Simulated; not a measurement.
**Zn3In: what symmetry allows forces and stress to be**

```xyz
4
Lattice="-2.1927 2.2045 4.2373 2.2045 -2.1927 4.2373 2.2254 2.2254 -4.2312" Properties=species:S:1:pos:R:3 pbc="T T T"
Zn   -0.0887    2.4011    2.3001
Zn    2.4011   -0.0887    2.3001
Zn    0.0757    0.0757    4.0277
In   -0.1450   -0.1450   -0.1473
```

Level of theory: DFT PBEsol, scalar-relativistic, plane waves, PAW.

Cutoff 420 eV; k points 10×10×12 on the computed 4-atom cell (Γ-centred); Gaussian smearing, width 0.10 eV; no spin polarisation.

This distorted cell has space group Cm, with 2 operations.

Without a calculation: in which directions can each atom feel a force?

A force must be left unchanged by every operation that keeps its atom in place, so it lies in the space that those operations leave fixed. Atoms that the group maps onto each other feel forces of one size.
| atom | site symmetry | operations at the site | equivalent to atom | allowed force (Cartesian) |
| --- | --- | --- | --- | --- |
| Zn1 | 1 | 1 | 1 | any direction |
| Zn2 | 1 | 1 | 1 | any direction |
| Zn3 | m | 2 | 3 | in the plane normal to (0.71, -0.71, 0.00) |
| In4 | m | 2 | 4 | in the plane normal to (0.71, -0.71, 0.00) |

That leaves 7 independent force components of 12, tied by 2 conditions that the forces sum to zero, so 5 remain. A relaxation in this cell that keeps the symmetry moves the atoms in these directions alone.

And the stress tensor?

It must be invariant under the point group, which leaves 4 independent components: xx = yy, yz = xz.

Do the computed values obey this?

Yes. Forces (eV/Å):
```
Zn1 -0.020 -0.057 -0.316
Zn2 -0.057 -0.020 -0.316
Zn3 -0.057 -0.057  0.091
In4  0.134  0.134  0.541
```

Stress (GPa, compression positive, xx yy zz yz xz xy): -5.69 -5.69 -5.82 0.00 0.00 0.19. The program imposes the same operations on density, forces and stress, so this confirms the analysis and is no independent test of the calculation.

The PBEsol single point behind this (4 atoms in its input) took 1.7 min of wall time on one thread (processor not recorded). The program was a development build.
